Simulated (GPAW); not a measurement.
# CdTe (F-43m) in GPAW: further runs

One crystal, CdTe, is run at these levels: PBE, revPBE; tasks: equation of state, band structure.

All numbers are computed with GPAW 26.7.0; they aren't measurements. Logs are shortened: lines on timing, memory, paths and dates and some standing lists are left out, and cuts for length are marked. The log counts tension as positive stress, the text compression.

**What was measured.**

A printed reference work, data compilation reports, for a bulk crystal of CdTe at 0 K: band gap 1.607 eV.

How close the calculation comes is told below.

## (1) The structure

It takes space group F-43m (No. 216, cubic). The conventional cell has a = 6.410 Å, b = 6.410 Å, c = 6.410 Å, α = 90.00°, β = 90.00°, γ = 90.00°. Around Te (site symmetry -43m) lie 4 Cd at 2.78 Å. Cd (site symmetry -43m) has 4 Te at 2.78 Å as nearest neighbours.

## (2) Equation of state, PBE

File run.py:

```python
from ase.eos import EquationOfState
from ase.io import Trajectory, read
from ase.units import GPa
from gpaw import GPAW, PW, setup_paths

setup_paths.insert(0, '.')

atoms = read('CdTe.cif')

traj = Trajectory('eos.traj', 'w')
volumes, energies = [], []
for x in [0.94, 0.96, 0.98, 1.0, 1.02, 1.04, 1.06]:
    a = atoms.copy()
    a.set_cell(atoms.cell * x**(1 / 3), scale_atoms=True)
    calc = GPAW(mode=PW(600),
                xc='PBE',
                kpts={'size': (6, 6, 6), 'gamma': True},
                occupations={'name': 'fermi-dirac', 'width': 0.05},
                setups={'Cd': 'jth', 'Te': 'jth'},
                nbands=-9,
                convergence={'density': 1e-05, 'energy': 1e-05},
                maxiter=150,
                txt=f'eos-{x:.2f}.txt')
    a.calc = calc
    energies.append(a.get_potential_energy(force_consistent=True))
    volumes.append(a.get_volume())
    p = -a.get_stress()[:3].mean() / GPa
    calc.write(f'eos-{x:.2f}.gpw')
    traj.write(a)
    print(f'{x:.2f} {volumes[-1]:10.4f} A^3 {energies[-1]:14.6f} eV {p:9.3f} GPa', flush=True)

v0, e0, B = EquationOfState(volumes, energies, eos='birchmurnaghan').fit()
print(f'V0 = {v0:.4f} A^3, E0 = {e0:.6f} eV, B0 = {B / GPa:.2f} GPa')
```

File CdTe.cif:

```cif
data_CdTe
_cell_length_a 4.53255447
_cell_length_b 4.53255447
_cell_length_c 4.53255447
_cell_angle_alpha 60.00000000
_cell_angle_beta 60.00000000
_cell_angle_gamma 60.00000000
_space_group_name_H-M_alt 'P1'
_space_group_name_Hall 'P 1'
_space_group_IT_number 1
loop_
_space_group_symop_operation_xyz
'x,y,z'
loop_
_atom_site_label
_atom_site_type_symbol
_atom_site_symmetry_multiplicity
_atom_site_Wyckoff_symbol
_atom_site_fract_x
_atom_site_fract_y
_atom_site_fract_z
_atom_site_occupancy
Te1 Te 1 a 0.7500000000 0.7500000000 0.7500000000 1
Cd1 Cd 1 a 0.0000000000 0.0000000000 0.0000000000 1
```

Potentials or basis: JTH PAW 2.0, PBE, pw.

Run with:

```
$ OMP_NUM_THREADS=1 python run.py
```

What it wrote:

```text
__  _  _
 | _ |_)|_||  |
 |__||  | ||/\| - 26.7.0

Input parameters:
  mode=PW(ecut=600.0),
  convergence={'density': 1e-05, 'energy': 1e-05},
  kpts=MonkhorstPack(size=(6, 6, 6), gamma=True),
  maxiter=150,
  nbands=-9,
  occupations=Occupations(name='fermi-dirac', width=0.05),
  setups={'Cd': 'jth', 'Te': 'jth'},
  xc=XC(name='PBE')

Diagonalizing LCAO Hamiltonian
Converting LCAO to pw mode

                          Te

       Cd

Atoms  # Å, Bohr magnetons
|   | symbol |        x |        y |        z |    initial magnetic moments |
|---|--------|----------|----------|----------|-----------------------------|
| 0 |     Te | 6.706944 | 3.872256 | 2.738099 | ( 0.0000,  0.0000,  0.0000) |
| 1 |     Cd | 0.000000 | 0.000000 | 0.000000 | ( 0.0000,  0.0000,  0.0000) |

Unit cell  # Å
| periodic |        x |        y |        z |  lengths |    angles |
|----------|----------|----------|----------|----------|-----------|
|      yes | 4.471296 | 0.000000 | 0.000000 | 4.471296 | 60.000000 |
|      yes | 2.235648 | 3.872256 | 0.000000 | 4.471296 | 60.000000 |
|      yes | 2.235648 | 1.290752 | 3.650798 | 4.471296 | 60.000000 |

Number of symmetries: 24
Symmetry operations  # r_c * U_cc + t_c -> r_c
|    | kind |            matrix            |
|----|------|------------------------------|
|  0 |  E   |  1, 0, 0,  0, 1, 0,  0, 0, 1 |
|  1 |  σ   |  1, 0, 0,  0, 0, 1,  0, 1, 0 |
|  2 |  σ   |  1, 0,-1,  0, 1,-1,  0, 0,-1 |
|  3 |  C3  |  1, 0,-1,  0, 0,-1,  0, 1,-1 |
|  4 |  C3  |  1,-1, 0,  0,-1, 1,  0,-1, 0 |
|  5 |  σ   |  1,-1, 0,  0,-1, 0,  0,-1, 1 |
|  6 |  σ   |  0, 1, 0,  1, 0, 0,  0, 0, 1 |
|  7 |  C3  |  0, 1, 0,  0, 0, 1,  1, 0, 0 |
|  8 |  C2  |  0, 1,-1,  1, 0,-1,  0, 0,-1 |
|  9 |  S4  |  0, 1,-1,  0, 0,-1,  1, 0,-1 |
| 10 |  C3  |  0, 0, 1,  1, 0, 0,  0, 1, 0 |
| 11 |  σ   |  0, 0, 1,  0, 1, 0,  1, 0, 0 |
| 12 |  S4  |  0, 0,-1,  1, 0,-1,  0, 1,-1 |
| 13 |  C3  |  0, 0,-1,  0, 1,-1,  1, 0,-1 |
| 14 |  S4  |  0,-1, 1,  1,-1, 0,  0,-1, 0 |
| 15 |  C2  |  0,-1, 1,  0,-1, 0,  1,-1, 0 |
| 16 |  C3  |  0,-1, 0,  1,-1, 0,  0,-1, 1 |
| 17 |  S4  |  0,-1, 0,  0,-1, 1,  1,-1, 0 |
| 18 |  S4  | -1, 1, 0, -1, 0, 1, -1, 0, 0 |
| 19 |  C3  | -1, 1, 0, -1, 0, 0, -1, 0, 1 |
| 20 |  C3  | -1, 0, 1, -1, 1, 0, -1, 0, 0 |
| 21 |  S4  | -1, 0, 1, -1, 0, 0, -1, 1, 0 |
| 22 |  σ   | -1, 0, 0, -1, 1, 0, -1, 0, 1 |
| 23 |  C2  | -1, 0, 0, -1, 0, 1, -1, 1, 0 |

BZ-sampling:
  Number of BZ points: 216
  Number of IBZ points: 16

  Monkhorst-Pack size: [6, 6, 6]
  Monkhorst-Pack shift: [0.08333333333333333, 0.08333333333333333, 0.08333333333333333]

K-points  # in reciprocal-cell coordinates
|     |                                coordinates |     weight |
|-----|--------------------------------------------|------------|
|   0 | (  0.00000000,   0.00000000,   0.00000000) | 0.00462963 |
|   1 | (  0.16666667,   0.16666667,   0.00000000) | 0.02777778 |
|   2 | (  0.16666667,   0.16666667,   0.16666667) | 0.03703704 |
|   3 | (  0.33333333,   0.16666667,   0.16666667) | 0.05555556 |
|   4 | (  0.33333333,   0.33333333,  -0.33333333) | 0.05555556 |
|   5 | (  0.33333333,   0.33333333,   0.00000000) | 0.02777778 |
|   6 | (  0.33333333,   0.33333333,   0.16666667) | 0.11111111 |
|   7 | (  0.33333333,   0.33333333,   0.33333333) | 0.03703704 |
|   8 | (  0.50000000,   0.33333333,  -0.33333333) | 0.11111111 |
|   9 | (  0.50000000,   0.33333333,  -0.16666667) | 0.05555556 |
| ... |                                            |            |
|  15 | (  0.50000000,   0.50000000,   0.50000000) | 0.01851852 |

Plane wave coefficients: 2126
Cutoff: 600.0 eV

Spin-components: 1 (collinear spins)
Bands:           18
Projectors:      10
Spin-degeneracy: 2
Datatype:        complex128

Parallelization:
  kpt:    1
  domain: 1
  band:   1

Density:
  Valence electrons: 18.0
  Components: 1
  Grid points: [27 27 27]
  Charge: 0.0  # |e|

Potential:
  Grid points: [27 27 27]

species:
  Te:
    name:    Tellurium
    Z:       52.0
    valence: 6
    core:    46
    charge:  0.0  # [|e|]
    compensation charges:
      type: sinc
      rc: 1.11  # [Å]
      lmax: 2
    cutoffs:
      filter: 1.22  # [Å]
      core: 3.22  # [Å]
    projectors
    | kind |    occ | energy [eV] | rcut [Å] |
    |------|--------|-------------|----------|
    |   5s |  2.000 |     -15.109 |    1.223 |
    |    s |        |      40.817 |    1.223 |
    |   5p |  4.000 |      -5.953 |    1.223 |
    |    p |        |      47.620 |    1.223 |

    Using partial waves for Te as LCAO basis

  Cd:
    name:    Cadmium
    Z:       48.0
    valence: 12
    core:    36
    charge:  0.0  # [|e|]
    compensation charges:
      type: bessel
      rc: 1.22  # [Å]
      lmax: 2
    cutoffs:
      filter: 1.32  # [Å]
      core: 2.68  # [Å]
    projectors
    | kind |    occ | energy [eV] | rcut [Å] |
    |------|--------|-------------|----------|
    |   5s |  2.000 |      -5.660 |    1.167 |
    |    s |        |      40.817 |    1.167 |
    |   5p |  0.000 |      -1.183 |    1.324 |
    |    p |        |      61.226 |    1.324 |
    |   4d | 10.000 |     -11.733 |    0.957 |
    |    d |        |      27.211 |    0.957 |

    Using partial waves for Cd as LCAO basis

Reference energy: -337125.548494  # eV

eigensolver:
  PPCG
  Converge bands: occupied
  niter=2

density mixing:
  MSR1-Mixer
  Pratt-step length: 0.05
  Maximum mixing coefficient: 0.75
  Old densities: 10
  SVD Regularization: 0.005
  Good broyden scale: 1.0
  Trust region scale: 1.0
  Backstep threshold: 4.0
  History deletion threshold: 6.0
  Fourier metric: weight=20.0, sigma=0.015

occupation numbers:
  Fermi-Dirac:
    width: 0.0500  # eV

poisson solver:
  ecut: 4800.0  # eV

xc functional:
  name: PBE with 2 nearest neighbor stencil

convergence criteria:
- Maximum integral of absolute [dens]ity change: 1e-05 electrons / valence electron
- Maximum [total energy] change in last 3 cyles: 1e-05 eV / valence electron
- Maximum integral of absolute [eigenst]ate change: 4e-08 eV^2 / valence electron
maximum number of iterations: 150

SCF iterations
|iter     | |      energy | eigst |  dens |
|---------|-|-------------|-------|-------|
|iter:   1| |   -4.022726 | -0.35 |       |
|iter:   2| |   -3.978214 | -2.32 | -1.26 |
|iter:   3| |   -3.805870 | -1.79 | -1.30 |
|iter:   4| |   -3.805650 | -3.33 | -1.88 |
|iter:   5| |   -3.805568 | -3.96 | -2.27 |
|iter:   6| |   -3.805601c| -4.65 | -3.23 |
|iter:   7| |   -3.805617c| -4.86 | -3.58 |
|iter:   8| |   -3.805625c| -5.08 | -4.40 |
|iter:   9| |   -3.805630c| -5.18 | -4.86 |
|iter:  10| |   -3.805635c| -5.25 | -4.74 |
|iter:  11| |   -3.805637c| -5.61 | -4.95 |
|iter:  12| |   -3.805637c| -6.51 | -5.03c|
|iter:  13| |   -3.805637c| -7.28 | -4.73 |
|iter:  14| |   -3.805637c| -7.69c| -5.40c|

Converged in 14 steps
Energy contributions relative to reference atoms: (reference = -337125.548494)

Energy contributions:
  Kinetic:          14.077144
  Coulomb:         -10.673137
  Zero:              0.102578
  External:          0.000000
  Xc:               -7.312222
  Entropy:          -0.000001
  Spinorbit:         0.000000
  ----------------------------
  Free energy:      -3.805638
  Extrapolated:     -3.805637

dipole moment: (-29.040492, -16.766536, -11.855731)  # |e|*Ang

Fermi level: 4.089
Eigenvalues  # (at kpt = [0.000, 0.000, 0.000])
| band index |      eig [eV] | occ [0-2] |
|------------|---------------|-----------|
|          0 |        -8.074 |     2.000 |
|          1 |        -4.951 |     2.000 |
|          2 |        -4.951 |     2.000 |
|          3 |        -4.951 |     2.000 |
|          4 |        -4.631 |     2.000 |
|          5 |        -4.631 |     2.000 |
[... 10 lines left out ...]
|         16 |        13.948 |     0.000 |
|         17 |        13.948 |     0.000 |

Gap: 0.999 eV
Transition (v -> c):
  (s=0, k=0, n=8, [0.00, 0.00, 0.00]) -> (s=0, k=0, n=9, [0.00, 0.00, 0.00])
No difference between direct/indirect transitions

Stress tensor  # eV/Ang^3
|         x |         y |         z |
|-----------|-----------|-----------|
| -0.042888 |  0.000000 |  0.000000 |
|  0.000000 | -0.042888 |  0.000000 |
|  0.000000 |  0.000000 | -0.042888 |

# Writing to eos-0.96.gpw (mode='')
```

It took 3.1 min on 1 thread of Intel Xeon Platinum 8375C at 2.90GHz (Ice Lake), shared host; peak memory 0.26 GiB.

What came out:

```
Equilibrium volume : 36.28 Å³/atom (rough: see the caveat)
Bulk modulus       : 36 GPa (rough)
```

Energy against volume, from the lowest point:
```tsv
volume (Å³/atom)	energy (meV/atom)
30.947	111.84
31.605	80.88
32.263	55.52
32.922	35.23
33.580	19.64
34.239	7.86
34.897	0.00
```

Caveat: the minimum lies near or beyond the end of the volumes run; the program truncates these outside data sets. The run has no spin-orbit coupling, so splittings on Te are missing.

## (3) Band structure, revPBE, spin-orbit coupling, no magnetisation

File run.py:

```python
import numpy as np
from ase.dft.bandgap import bandgap
from ase.io import read, write
from ase.units import GPa
from gpaw import GPAW, PW
from gpaw.spinorbit import soc_eigenstates

atoms = read('POSCAR')

calc = GPAW(mode=PW(600),
            xc='revPBE',
            kpts={'size': (6, 6, 6), 'gamma': True},
            occupations={'name': 'fermi-dirac', 'width': 0.05},
            nbands=18,
            convergence={'density': 1e-05, 'energy': 1e-05},
            maxiter=150,
            txt='gpaw.txt')
atoms.calc = calc
energy = atoms.get_potential_energy()
forces = atoms.get_forces()
stress = atoms.get_stress()
calc.write('gs.gpw')
write('result.traj', atoms)
print(f'Energy: {energy:.6f} eV')
print('Forces (eV/A):')
print(forces.round(4))
print('Stress (GPa):', (stress / GPa).round(3))
print('Fermi level:', round(calc.get_fermi_level(), 4), 'eV')
print(f'Gap: {bandgap(calc)[0]:.4f} eV, direct: {bandgap(calc, direct=True)[0]:.4f} eV')

path = atoms.cell.bandpath('GXWKGLUWLK,UX', npoints=60, eps=1e-4)
bs_calc = calc.fixed_density(kpts=path, symmetry='off', nbands=31,
                             convergence={'bands': 'CBM+6.0', 'eigenstates': 1e-6}, txt='bands.txt')
bs = bs_calc.band_structure()
bs.write('bs.json')
print(f'Gap on the path: {bandgap(bs_calc)[0]:.4f} eV')

soc = soc_eigenstates(bs_calc, theta=90, phi=45)
np.savetxt('soc_bands.dat', soc.eigenvalues(), fmt='%.4f')
mesh = soc_eigenstates('gs.gpw', theta=90, phi=45)
np.savetxt('soc_mesh.dat', mesh.eigenvalues(), fmt='%.4f')
print('Fermi level with spin-orbit coupling:', round(mesh.fermi_level, 4), 'eV')
```

File POSCAR:

```
CdTe
1.0
    0.0000000000      3.2050000000      3.2050000000
    3.2050000000      0.0000000000      3.2050000000
    3.2050000000      3.2050000000      0.0000000000
Te Cd
1 1
Direct
    0.7500000000      0.7500000000      0.7500000000
    0.0000000000      0.0000000000      0.0000000000
```

Potentials or basis: the program's PAW data sets (release 1.2.1) made for this functional, pw.

Run with:

```
$ OMP_NUM_THREADS=1 python run.py
```

It took 74 s on 1 thread of Intel Xeon Platinum 8375C at 2.90GHz (Ice Lake), shared host; peak memory 0.3 GiB.

The run converged. Its results:

* Free energy: -4.3966 eV
* Pressure: 5.1 GPa
* Band gap on the k mesh: 0.67 eV, direct
* Band gap along the path: 0.67 eV, direct

Levels at the corners of the path, in eV from the valence-band top:
```
point  band 15  band 16  band 17  band 18  band 19  band 20  band 21  band 22
    Γ     0.00     0.00     0.00     0.00     0.67     0.67     4.04     4.04
    X    -2.48    -2.48    -2.11    -2.11     2.34     2.34     2.43     2.43
    W    -3.08    -2.59    -2.57    -2.55     3.84     4.28     4.46     4.53
    K    -3.20    -2.87    -1.95    -1.91     2.63     2.67     4.22     4.42
    Γ     0.00     0.00     0.00     0.00     0.67     0.67     4.04     4.04
    L    -1.44    -1.44    -0.86    -0.86     1.62     1.62     4.83     4.83
    U    -3.20    -2.87    -1.95    -1.91     2.63     2.67     4.22     4.42
    W    -3.08    -2.59    -2.57    -2.55     3.84     4.28     4.46     4.53
    L    -1.44    -1.44    -0.86    -0.86     1.62     1.62     4.83     4.83
    K    -3.20    -2.87    -1.95    -1.91     2.63     2.67     4.22     4.42
    U    -3.20    -2.87    -1.95    -1.91     2.63     2.67     4.22     4.42
    X    -2.48    -2.48    -2.11    -2.11     2.34     2.34     2.43     2.43
```

Caveat: spin-orbit coupling was added after a scalar SCF, so levels and gaps hold it while energy, forces, pressure and moments don't; this program's spin-orbit splittings come out too wide for heavy elements.

## (4) Band structure, PBE

File run.py:

```python
from ase import Atoms
from ase.dft.bandgap import bandgap
from ase.io import write
from gpaw import GPAW

atoms = Atoms(['Te', 'Cd'],
              cell=[[0.0, 3.205, 3.205],
                    [3.205, 0.0, 3.205],
                    [3.205, 3.205, 0.0]],
              scaled_positions=[[0.75, 0.75, 0.75],
                                [0.0, 0.0, 0.0]],
              pbc=True)

calc = GPAW(mode='fd',
            h=0.16,
            xc='PBE',
            kpts={'size': (6, 6, 6), 'gamma': True},
            occupations={'name': 'fermi-dirac', 'width': 0.05},
            nbands=18,
            convergence={'density': 1e-05, 'energy': 1e-05},
            maxiter=150,
            txt='gpaw.txt')
atoms.calc = calc
energy = atoms.get_potential_energy()
forces = atoms.get_forces()
calc.write('gs.gpw')
write('result.traj', atoms)
print(f'Energy: {energy:.6f} eV')
print('Forces (eV/A):')
print(forces.round(4))
print('Fermi level:', round(calc.get_fermi_level(), 4), 'eV')
print(f'Gap: {bandgap(calc)[0]:.4f} eV, direct: {bandgap(calc, direct=True)[0]:.4f} eV')

path = atoms.cell.bandpath('GXWKGLUWLK,UX', npoints=60, eps=1e-4)
bs_calc = calc.fixed_density(kpts=path, symmetry='off', nbands=31,
                             convergence={'bands': 'CBM+6.0', 'eigenstates': 1e-6}, txt='bands.txt')
bs = bs_calc.band_structure()
bs.write('bs.json')
print(f'Gap on the path: {bandgap(bs_calc)[0]:.4f} eV')
```

Potentials or basis: GPAW PAW data sets (gpaw-data 1.2.1), fd.

Run with:

```
$ OMP_NUM_THREADS=1 python run.py
```

Wall time 5.2 min (1 thread of Intel Xeon Platinum 8375C at 2.90GHz (Ice Lake), shared host); peak memory 0.85 GiB.

It converged, with:

```yaml
Free_energy: -5.0353 eV
Band_gap_on_the_k_mesh: 0.87 eV, direct
Band_gap_along_the_path: 0.87 eV, direct
```

Levels at the corners of the path, in eV from the valence-band top:
```tsv
point	band 5	band 6	band 7	band 8	band 9	band 10	band 11	band 12	band 13	band 14
Γ	-8.07	-8.07	0.00	0.00	0.00	0.87	4.57	4.57	4.57	7.51
X	-8.04	-7.54	-4.47	-1.99	-1.99	2.54	2.67	9.01	9.30	9.30
W	-8.07	-7.45	-4.35	-2.46	-2.35	4.37	4.68	5.60	6.30	9.85
K	-8.06	-7.49	-4.37	-2.71	-1.65	2.88	4.57	7.41	7.54	7.95
Γ	-8.07	-8.07	0.00	0.00	0.00	0.87	4.57	4.57	4.57	7.51
L	-8.06	-7.69	-4.62	-0.83	-0.83	1.85	5.19	5.19	7.09	8.77
U	-8.06	-7.49	-4.37	-2.71	-1.65	2.88	4.57	7.41	7.54	7.95
W	-8.07	-7.45	-4.35	-2.46	-2.35	4.37	4.68	5.60	6.30	9.85
L	-8.06	-7.69	-4.62	-0.83	-0.83	1.85	5.19	5.19	7.09	8.77
K	-8.06	-7.49	-4.37	-2.71	-1.65	2.88	4.57	7.41	7.54	7.95
U	-8.06	-7.49	-4.37	-2.71	-1.65	2.88	4.57	7.41	7.54	7.95
X	-8.04	-7.54	-4.47	-1.99	-1.99	2.54	2.67	9.01	9.30	9.30
```

Caveat: the real-space grid adds noise to forces; spin-orbit coupling is left out, which moves the levels of the heavy elements.

## (5) The runs side by side

```tsv
task	level	potentials or basis	spin	cutoff (eV)	data set	band path	band points	spin axis theta (degrees)	spin axis phi (degrees)	grid spacing	gap on the mesh (eV)
equation of state	PBE	JTH PAW 2.0, PBE, pw	off	600	Cd jth, Te jth	-	-	-	-	-	-
band structure	revPBE	the program's PAW data sets (release 1.2.1) made for this functional, pw	SOC, no magnetisation	600	-	GXWKGLUWLK,UX	60	90	45	-	0.67
band structure	PBE	GPAW PAW data sets (gpaw-data 1.2.1), fd	off	-	-	GXWKGLUWLK,UX	60	-	-	0.16 Å	0.87
```

Alike in all rows: cell as given; k mesh 6 × 6 × 6; smearing fermi-dirac 0.05 eV.

Caveats: the minimum lies near or beyond the end of the volumes run (some runs); the program truncates these outside data sets (some runs); spin-orbit coupling was added after a scalar SCF, so levels and gaps hold it while energy, forces, pressure and moments don't (some runs); this program's spin-orbit splittings come out too wide for heavy elements (some runs); the real-space grid adds noise to forces (some runs); spin-orbit coupling is left out, which moves the levels of the heavy elements (some runs).

Absolute energies hang on the potentials; compare differences alone.

## (6) How close it comes

Step 3. Measured gap of CdTe: 1.607 eV (0 K; a printed reference work, data compilation). This calculation gives 0.67 eV (-0.94 eV). The value is that of revPBE, without temperature or zero-point motion. Semilocal functionals fall short of measured gaps as a rule.

Step 4. Measured gap of CdTe: 1.607 eV (0 K; a printed reference work, data compilation). This calculation gives 0.87 eV (-0.74 eV). Spin-orbit coupling on Cd, Te is left out. The value is that of PBE, without temperature or zero-point motion. Semilocal functionals fall short of measured gaps as a rule.
